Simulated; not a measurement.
## BaSi, vacancy hop by nudged elastic band

The command:

```bash
dft run input.yaml --threads 4 --pin off --max-ram 8192MiB --backend cpu --events-out ev --progress --plain --runs-dir out
```

input.yaml:

```yaml
crystal:
  lattice:
    - [10.130496, 0.0, 0.0]
    - [2.532624, -6.008686, 0.0]
    - [0.0, 0.0, -8.323206]
  atoms:
    - { symbol: Ba, position: [0.06561381, 0.72272253, 0.37362661] }
    - { symbol: Ba, position: [0.42833617, 0.29033775, 0.12419992] }
    - { symbol: Si, position: [0.22068059, 0.12055793, 0.37530875] }
    - { symbol: Si, position: [0.27543688, 0.88048496, 0.1246841] }
    - { symbol: Ba, position: [0.07172359, 0.72093111, 0.87564582] }
    - { symbol: Ba, position: [0.42573452, 0.27941934, 0.62250451] }
    - { symbol: Si, position: [0.22151416, 0.1256093, 0.87756915] }
    - { symbol: Si, position: [0.28210609, 0.87533031, 0.6286355] }
    - { symbol: Ba, position: [0.57070956, 0.7203225, 0.37548454] }
    - { symbol: Ba, position: [0.92938095, 0.28265381, 0.12255962] }
    - { symbol: Si, position: [0.7829921, 0.87794677, 0.12175251] }
    - { symbol: Ba, position: [0.57051431, 0.71637606, 0.87712273] }
    - { symbol: Ba, position: [0.92660422, 0.28729647, 0.62338732] }
    - { symbol: Si, position: [0.71804577, 0.12540464, 0.87109733] }
    - { symbol: Si, position: [0.78160066, 0.8741764, 0.62506836] }
kpoints:
  mp_grid: { grid: [2, 2, 2] }
magnetization:
  spin_polarized: false
scf:
  occupations: { method: gaussian, width: 0.1 }
hamiltonian:
  pseudopotentials: { kind: paw }
  xc: pbe
basis:
  ecutwfc: 420
neb:
  images: 3
  relax_end_points: true
  climbing: true
  f_tol: 0.05
  max_iterations: 40
  order_check: false
  final_atoms:
    - { symbol: Ba, position: [0.06561381, 0.72272253, 0.37362661] }
    - { symbol: Ba, position: [0.42833617, 0.29033775, 0.12419992] }
    - { symbol: Si, position: [0.22068059, 0.12055793, 0.37530875] }
    - { symbol: Si, position: [0.27543688, 0.88048496, 0.1246841] }
    - { symbol: Ba, position: [0.07172359, 0.72093111, 0.87564582] }
    - { symbol: Ba, position: [0.42573452, 0.27941934, 0.62250451] }
    - { symbol: Si, position: [0.22151416, 0.1256093, 0.87756915] }
    - { symbol: Si, position: [0.28210609, 0.87533031, 0.6286355] }
    - { symbol: Ba, position: [0.57070956, 0.7203225, 0.37548454] }
    - { symbol: Ba, position: [0.92938095, 0.28265381, 0.12255962] }
    - { symbol: Si, position: [0.71852613, 1.1257592, 0.37327508] }
    - { symbol: Ba, position: [0.57051431, 0.71637606, 0.87712273] }
    - { symbol: Ba, position: [0.92660422, 0.28729647, 0.62338732] }
    - { symbol: Si, position: [0.71804577, 0.12540464, 0.87109733] }
    - { symbol: Si, position: [0.78160066, 0.8741764, 0.62506836] }
```

Origin of the cell: a database entry, scaled a little.

The cell is 2×1×2 cells of BaSi with one Si taken out; atom 11 (Si) hops into the empty site, 2.57 Å away before the end points are relaxed. All atoms were shaken by about 0.02 Å first.

Output (shortened):

```
Warning: neb: disabling space-group detection — the band's intermediate images generally break the endpoint symmetry, so no spatial operation reduces the k-mesh or symmetrises the density, ex […]
Pseudopotentials: kind: paw
Pseudopotential: Ba, paw, valence charge 10, recommended cutoff 420 eV (normal), Ba.paw
Pseudopotential: Si, paw, valence charge 4, recommended cutoff 420 eV (normal), Si.paw
Functional definition: PBE
  exchange = pbe_x(kappa = kappa, mu = beta*pi^2/3)
  correlation = pbe_c(beta = beta)
parallel-image band execution: 3 concurrent image workers
NEB image 0
Crystal: 15 atoms, lattice volume = 506.642 Å³
Basis set: ecut = 420 eV, 9893 PW (Γ), exchange–correlation on 144×90×120 points (8 copies of the dense FFT grid, shifted against one another)
Bands: 69, of which v1, the nominal top of the filled ones, is band 54 counted from 1 (53 counted from 0)
[… 6 lines left out …]
Initial density: superposition of atomic densities (neutral atoms: chi_scale 0, normalization atom), corrected by the library's trained network
Functional: x = pbe(κ = 0.804, μ = 0.219515), c = pbe(β = 0.066725)
SCF iter   1: F=—  HF=-52052.287264 eV  Δρ=3.48e-3  dr2=3.12e-1
SCF iter   2: F=—  HF=-52052.257041 eV  Δρ=2.01e-3  dr2=1.16e-1
SCF iter   3: F=—  HF=-52052.241009 eV  Δρ=6.38e-4  dr2=1.30e-2
[… 2 lines left out …]
SCF iter   6: F=—  HF=-52052.239199 eV  Δρ=1.88e-5  dr2=5.12e-6
SCF iter   7: F=—  HF=-52052.239200 eV  Δρ=5.82e-6  dr2=4.52e-7
SCF iter   8: F=-52052.239200 eV  HF=-52052.239200 eV  Δρ=1.59e-6  dr2=3.26e-8
NEB iter   1: max|band force component| = 4.682e-1 eV/Å  barrier→ = 0.7422 eV  barrier← = 0.7422 eV  CI = image 2  Δτ_max = 0.1884 Å  (44 SCF iters)
NEB iter   2: max|band force component| = 3.069e-1 eV/Å  barrier→ = 0.5513 eV  barrier← = 0.5513 eV  CI = image 2  Δτ_max = 0.0924 Å  (24 SCF iters)
NEB iter   3: max|band force component| = 5.321e-2 eV/Å  barrier→ = 0.5378 eV  barrier← = 0.5378 eV  CI = image 2  Δτ_max = 0.0246 Å  (23 SCF iters)
NEB iter   4: max|band force component| = 3.797e-2 eV/Å  barrier→ = 0.5355 eV  barrier← = 0.5355 eV  CI = image 2  Δτ_max = 0.0000 Å  (19 SCF iters)
--- NEB band (5 images, 4 band iterations, 110 SCF iterations, 60 more in tests of the images' electronic states and relaxations of end points) ---
  forward barrier  = 0.535528 eV
  backward barrier = 0.535506 eV
  lagrangian_above_aufbau_ev (what the smearing adds, to first order; not taken off the barriers): saddle image -0.016891 eV, end points -0.015491 and -0.015575 eV
  climbing image's point = of an order that was not read
  energies are F+E_penalty+E_count in eV, relative to image 0
  image     s (Å)  Δ vs image 0  max|band force component| (eV/Å)
      0    0.0000      0.000000                                 —
      1    0.7679      0.112551                          1.611e-2
  *   2    1.5358      0.535528                          3.797e-2
      3    2.3070      0.110242                          1.667e-2
      4    3.0782      0.000021                                 —
```

The converged band:

```json
{"image": "0", "path over all atoms (Å)": "0.00", "ΔF (eV)": "0.000", "Si x": "10.12", "y": "-5.33", "z (Å)": "-0.94"}
{"image": "1", "path over all atoms (Å)": "0.77", "ΔF (eV)": "0.113", "Si x": "10.13", "y": "-5.84", "z (Å)": "-1.38"}
{"image": "2", "path over all atoms (Å)": "1.54", "ΔF (eV)": "0.536", "Si x": "10.13", "y": "-6.02", "z (Å)": "-2.08"}
{"image": "3", "path over all atoms (Å)": "2.31", "ΔF (eV)": "0.110", "Si x": "10.13", "y": "-6.20", "z (Å)": "-2.78"}
{"image": "4", "path over all atoms (Å)": "3.08", "ΔF (eV)": "0.000", "Si x": "10.13", "y": "-6.72", "z (Å)": "-3.22"}
```

Relaxed start, forces in eV/Å:

```xyz
15
Lattice="10.130 0.000 0.000 2.533 -6.009 0.000 0.000 0.000 -8.323" Properties=species:S:1:pos:R:3:forces:R:3 pbc="T T T" image=0
Ba    2.520   -4.347   -3.119    0.000   -0.001    0.000
Ba    4.992   -1.680   -0.979   -0.001    0.001   -0.003
Si    2.537   -0.726   -3.117   -0.005    0.001   -0.001
Si    5.072   -5.328   -1.061    0.004   -0.002    0.001
Ba    2.549   -4.340   -7.281   -0.001    0.000    0.000
Ba    4.995   -1.676   -5.252    0.000    0.001    0.003
Si    2.538   -0.675   -7.278   -0.002   -0.002    0.001
Si    5.073   -5.327   -5.173    0.002    0.000   -0.001
Ba    7.653   -4.452   -3.117    0.000   -0.001    0.001
Ba   10.152   -1.632   -0.979   -0.002   -0.002   -0.001
Si   10.123   -5.326   -0.939    0.003    0.001    0.002
Ba    7.602   -4.318   -7.280   -0.002    0.003    0.000
Ba   10.146   -1.627   -5.251   -0.001    0.001    0.001
Si    7.587   -0.708   -7.278    0.003    0.002   -0.001
Si   10.126   -5.304   -5.308    0.001   -0.001   -0.001
```

Highest image (2), forces in eV/Å:

```xyz
15
Lattice="10.130 0.000 0.000 2.533 -6.009 0.000 0.000 0.000 -8.323" Properties=species:S:1:pos:R:3:forces:R:3 pbc="T T T" image=2
Ba    2.629   -4.277   -3.208   -0.001    0.002    0.002
Ba    4.961   -1.751   -0.947    0.001   -0.002   -0.002
Si    2.550   -0.695   -3.109    0.004   -0.011   -0.004
Si    5.040   -5.333   -1.046   -0.004    0.011    0.004
Ba    2.519   -4.425   -7.315    0.006    0.004    0.002
Ba    5.072   -1.602   -5.163   -0.007   -0.005   -0.003
Si    2.521   -0.709   -7.269    0.008    0.005    0.038
Si    5.069   -5.318   -5.210   -0.008   -0.004   -0.038
Ba    7.512   -4.285   -3.185    0.013    0.006    0.002
Ba   10.210   -1.743   -0.970   -0.013   -0.006   -0.002
Si   10.127   -6.019   -2.078    0.000    0.000    0.000
Ba    7.654   -4.407   -7.369   -0.008    0.006    0.003
Ba   10.067   -1.620   -5.110    0.009   -0.006   -0.003
Si    7.604   -0.809   -7.165    0.012   -0.034   -0.016
Si   10.118   -5.218   -5.314   -0.012    0.034    0.016
```

Relaxed end, forces in eV/Å:

```xyz
15
Lattice="10.130 0.000 0.000 2.533 -6.009 0.000 0.000 0.000 -8.323" Properties=species:S:1:pos:R:3:forces:R:3 pbc="T T T" image=4
Ba    2.598   -4.348   -3.175    0.000   -0.001    0.003
Ba    5.072   -1.680   -1.037   -0.001   -0.001    0.001
Si    2.519   -0.701   -3.094   -0.003    0.004   -0.001
Si    5.053   -5.302   -1.038    0.006   -0.002    0.000
Ba    2.597   -4.349   -7.225    0.000   -0.003   -0.003
Ba    5.043   -1.687   -5.198    0.000   -0.001    0.000
Si    2.518   -0.702   -7.305   -0.004    0.004    0.001
Si    5.052   -5.353   -5.200    0.003    0.000    0.000
Ba    7.570   -4.397   -3.175    0.003    0.003    0.002
Ba   10.068   -1.576   -1.038   -0.001    0.001    0.000
Si   10.130   -6.715   -3.219   -0.002   -0.001   -0.004
Ba    7.572   -4.399   -7.226    0.003    0.001   -0.002
Ba   10.118   -1.709   -5.199    0.003   -0.003    0.000
Si    7.596   -0.716   -7.175   -0.001    0.000    0.003
Si   10.135   -5.319   -5.200   -0.004   -0.001    0.000
```

Barrier of this path: 0.54 eV forwards, 0.54 eV backwards, after 4 band iterations.

Caveats: the k mesh is coarse if the cell is a metal; a small cell with a neutral vacancy and no spin, whose shape can make like sites unlike; the cell is held at a rescaled volume, and strain moves barriers; the hop was drawn among near neighbours and need not be the easiest path; few images and a loose tolerance, and neither the top nor the ends were tested for their order.

The run took 69 s on 4 threads of Intel(R) Xeon(R) Platinum 8559C (Emerald Rapids) (shared host), peak memory 2 GiB, from the program's own first density.
